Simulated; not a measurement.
# LuPd3: the cost of one run

Program: an electronic-structure code. Level of theory: reference: DFT r2SCAN, plane waves, PAW, scalar-relativistic, no spin polarisation. These are calculated values, not measurements.

## 1. The system as given

It takes space group Pm-3m (No. 221, cubic). The conventional cell has a = 4.068 Å, b = 4.068 Å, c = 4.068 Å, α = 90.00°, β = 90.00°, γ = 90.00°. Around Lu (site symmetry m-3m) lie 12 Pd at 2.88 Å. Pd (site symmetry 4/mmm) has 4 Lu at 2.88 Å and 8 Pd at 2.88 Å as nearest neighbours.

Coordinates:

```
Lu Pd
1.0
     4.06823    0.00000    0.00000
     0.00000    4.06823    0.00000
     0.00000    0.00000    4.06823
Lu Pd
1 3
Direct
  0.00000 0.00000 0.00000
  0.00000 0.50000 0.50000
  0.50000 0.00000 0.50000
  0.50000 0.50000 0.00000
```

## 2. Reference

Contents of input.yaml:

```yaml
crystal:
  lattice:
    - [4.068234, 0.0, 0.0]
    - [0.0, 4.068234, 0.0]
    - [0.0, 0.0, 4.068234]
  atoms:
    - { symbol: Lu, position: [0.0, 0.0, 0.0] }
    - { symbol: Pd, position: [0.0, 0.5, 0.5] }
    - { symbol: Pd, position: [0.5, 0.0, 0.5] }
    - { symbol: Pd, position: [0.5, 0.5, 0.0] }
  symmetry: { tolerance: 0.0003 }
kpoints:
  mp_grid: { grid: [5, 5, 5], shift: [0, 0, 0] }
magnetization:
  spin_polarized: false
scf:
  occupations: { method: fermi_dirac, width: 0.0196 }
hamiltonian:
  pseudopotentials: { kind: paw }
  xc: r2scan
basis:
  ecutwfc: 500
output:
  forces: true
  stress: true
  eigenvalues: true
```

Command:

```console
$ dft run input.yaml --threads 1 --pin off --max-ram 2560MiB --backend cpu --events-out ev --progress --plain --runs-dir out
```

**Question.** How long does this run take on 1 thread of Intel Xeon 6975P-C (Granite Rapids), shared host, and how much memory does it need?

About 3.2 s, with a peak of 0.48 GiB.
